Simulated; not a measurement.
## TlI under changes of volume

One of the cells (36.991 Å³/atom); the others are scaled copies at fixed shape and fractional positions:

```
CELL_PARAMETERS angstrom
4.19800 0.00000 0.00000
0.00000 4.19800 0.00000
0.00000 0.00000 4.19800
ATOMIC_POSITIONS crystal
Tl 0.00000 0.00000 0.00000
I 0.50000 0.50000 0.50000
```

* Program: an electronic-structure code
* Functional: r2SCAN
* Potentials or basis: all-electron LAPW, scalar-relativistic
* Cutoff: 128 eV (chosen from the basis error)
* Basis error allowed: 0.001 eV/atom
* k mesh: 6 × 6 × 6
* Occupations: fermi-dirac, width 0.05 eV
* Spin: no spin polarisation

```csv
volume (Å³/atom),energy over the lowest point (meV/atom),pressure (GPa),gap on the mesh (eV)
34.772,?,?,?
35.511,14.20,1.8,1.81
36.251,7.23,1.2,1.89
36.991,2.72,0.7,1.96
37.731,0.37,0.3,2.03
38.471,0.00,-0.1,2.09
39.211,1.35,-0.5,2.15
```

Q: What does the run at 34.772 Å³/atom give?

A: Energy over the lowest point 23.92 meV/atom; pressure 2.4 GPa; gap on the mesh 1.72 eV.

Worked out: A Birch-Murnaghan fit of order 3 (a polynomial in V^(-2/3)) to the other rows has its minimum at 38.25 Å³/atom with B0 = V·E''(V) = 20 GPa and B' = 4.9. It gives 23.90 meV/atom at 34.772 Å³/atom, against the run's 23.92, and -dE/dV = 2.4 GPa, against 2.4. A straight line through the other rows of the gap, of slope 3.42 eV per unit of ln V, extrapolates to 1.74 eV, against the run's 1.72.

Energies are extrapolated to zero smearing.

Caveats: spin-orbit coupling is left out, which as a rule narrows the gap of such compounds by several tenths of an eV.

A mesh can miss the band edges.

Time and hardware: 7 timed runs behind this (r2SCAN single point; inputs of 2 atoms) took 5.8 to 6.3 s of wall time each (median 6.2 s), on one thread of Intel Xeon Platinum 8488C (Sapphire Rapids). Launch command: `dft run input.yaml --threads 1 --pin off --max-ram 3072MiB --backend cpu --events-out ev --progress --plain --runs-dir out`. The hosts were shared, and the program was a development build.
